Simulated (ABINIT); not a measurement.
Runs of ABINIT 10.8.3 (patched build) on YN. Symmetry: F-43m, No. 216, cubic system. The conventional cell has a = 5.296 Å, b = 5.296 Å, c = 5.296 Å, α = 90.00°, β = 90.00°, γ = 90.00°. Y (site symmetry -43m) has 4 N at 2.29 Å as nearest neighbours. Around N (site symmetry -43m) lie 4 Y at 2.29 Å. The cell comes from a database or a generator and needn't be the stable form of this composition.

```csv
task,level,potentials or basis,cell,cutoff (eV),fine-grid cutoff,gap on the mesh (eV),pressure (GPa)
single point,PBE,JTH PAW PBE v2.0,as given,707,1306.15 eV,2.10,-1.1
band structure,PBE,JTH PAW PBE v2.0,as given,707,1306.15 eV,2.10,-1.1
band structure,TB-mBJ,JTH PAW LDA v2.0,as given,844,1442.2 eV,(a),-
band structure,PBEsol,JTH PAW PBE v2.0,as given,707,1306.15 eV,2.00,-4.5
band structure,LDA,JTH PAW LDA v2.0,as given,707,1306.15 eV,2.01,-7.2
single point,PBE,JTH PAW PBE v2.0,"atoms moved at random, drawn with an rms of 0.05 Å",707,1306.15 eV,2.10,-1.1
band structure,r2SCAN,JTH PAW PBE v2.0,as given,844,1442.2 eV,2.46,(b)
```

Alike in all rows: no spin polarisation; k mesh 9 × 9 × 9; smearing fermi-dirac 0.05 eV.

**Question.** Fill in the values left out.

**Answer.** (a) 3.53; (b) 1.0.

Caveats: the PAW data sets were made with another functional, which shifts forces and pressure a little (some runs); an odd mesh through Γ misses points on the zone boundary, where band edges often lie (some runs); the constant c of TB-mBJ comes from the pseudo density here, which moves gaps by up to 0.3 eV between sets of potentials (some runs).

A k mesh can miss the band edges, and the runs leave out spin-orbit coupling on Y.

Wall-clock times with 2 atoms in the input: LDA band structure, 31 s; PBE band structure, 32 s; PBEsol band structure, 34 s; PBE single point (2 runs), 13 s to 2 min each; r2SCAN band structure, 2 min; TB-mBJ band structure, 4 min. They ran on one thread of AMD EPYC 9R45 (Zen 5). Launch command: `abinit run.abi > log 2>&1`. This isn't a like-for-like benchmark. The hosts were shared, so the times are rough.
